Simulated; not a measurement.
# Stiffness of compounds in space group Fm-3m

Level of theory: DFT, PBEsol, all-electron LAPW, scalar-relativistic.

All compounds have space group Fm-3m with 2 atoms in the primitive cell. V0, B0 and B0′ come from third-order Birch–Murnaghan fits to pressures at five volumes, with shape and internal coordinates held; prototypes and MP cells needn't be known phases. No run is spin-polarised.

CdO: Cd 4a (0.000 0.000 0.000), O 4b (0.500 0.000 0.000); COD 9006671, reported; 11×11×11 mesh, smearing 0.02 eV; no spin
MgS: Mg 4a (0.000 0.000 0.000), S 4b (0.500 0.000 0.000); COD 9008672, reported; 10×10×10 mesh, smearing 0.03 eV; no spin
AgBr: Ag 4b (0.500 0.000 0.000), Br 4a (0.000 0.000 0.000); COD 9011682, reported; 7×7×7 mesh, smearing 0.02 eV; no spin
RbH: Rb 4a (0.000 0.000 0.000), H 4b (0.500 0.000 0.000); COD 9008709, reported; 9×9×9 mesh, smearing 0.01 eV; no spin
RbBr: Rb 4a (0.000 0.000 0.000), Br 4b (0.500 0.000 0.000); COD 1010048, reported, may be off; 7×7×7 mesh, smearing 0.03 eV; no spin

| compound | V0 (Å³/atom) | B0 (GPa) | B0′ |
| --- | --- | --- | --- |
| CdO | 12.90 | 145 | 4.8 |
| MgS | ? | ? | 4.1 |
| AgBr | ? | 52 | 5.4 |
| RbH | 26.02 | 12 | 3.9 |
| RbBr | 40.08 | 14 | 5.1 |

(1) Give the missing entry: row "MgS", column "B0 (GPa)".

(2) What belongs in the row "AgBr", column "V0 (Å³/atom)"?

(3) What belongs in the row "MgS", column "V0 (Å³/atom)"?

Results:

(1) 78.

(2) 22.84.

(3) 17.39.

Cost: 45 timed runs behind this (inputs of 2 atoms) needed 2.5 to 14 s of wall time each (median 3.8 s), on one thread of various Arm Neoverse and Intel Xeon processors. Launch command: `dft run input.yaml --threads 1 --pin off --max-ram 3072MiB --backend cpu --events-out ev --progress --plain --runs-dir out`. The hosts were shared, and the program was a development build.
